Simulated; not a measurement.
**GaP: the effect of functional**

GaP:

```
Ga P
1.0
     1.94302    1.12180    6.43081
    -1.94302    1.12180    6.43081
     0.00000   -2.24360    6.43081
Ga P
2 2
Cartesian
  0.0000 0.0000 10.8930
  0.0000 0.0000 8.3994
  0.0000 0.0000 18.1853
  0.0000 0.0000 1.1072
```

Measurements of this composition are mostly on another form, of space group No. 216.

Alike in all runs:

| Item | Value |
| --- | --- |
| Program | unnamed code |
| Task | band structure |
| Potentials or basis | all-electron LAPW, scalar-relativistic |
| Basis error allowed | 0.002 eV/atom |
| k mesh | 8 × 8 × 8 |
| Occupations | fermi-dirac, width 0.05 eV |
| Spin | no spin polarisation |

```tsv
functional	cutoff	gap on the mesh (eV)	pressure (GPa)	largest force (eV/Å)
LDA	285 eV (chosen from the basis error)	?	?	?
PBEsol	284 eV (chosen from the basis error)	0.73	-2.8	0.10
r2SCAN	284 eV (chosen from the basis error)	1.07	-2.3	0.07
```

What does the run with functional LDA give?

gap on the mesh 0.71 eV; pressure -4.8 GPa; largest force 0.13 eV/Å.

A k mesh can miss the band edges.

Wall time of the runs with 4 atoms in the input: LDA band structure, 28 s; PBEsol band structure, 29 s; r2SCAN band structure, 31 s. They ran on 2 threads of Arm Neoverse V1. Each time covers all that its run computed. The hosts were shared, so the times are rough. The program was a development build.
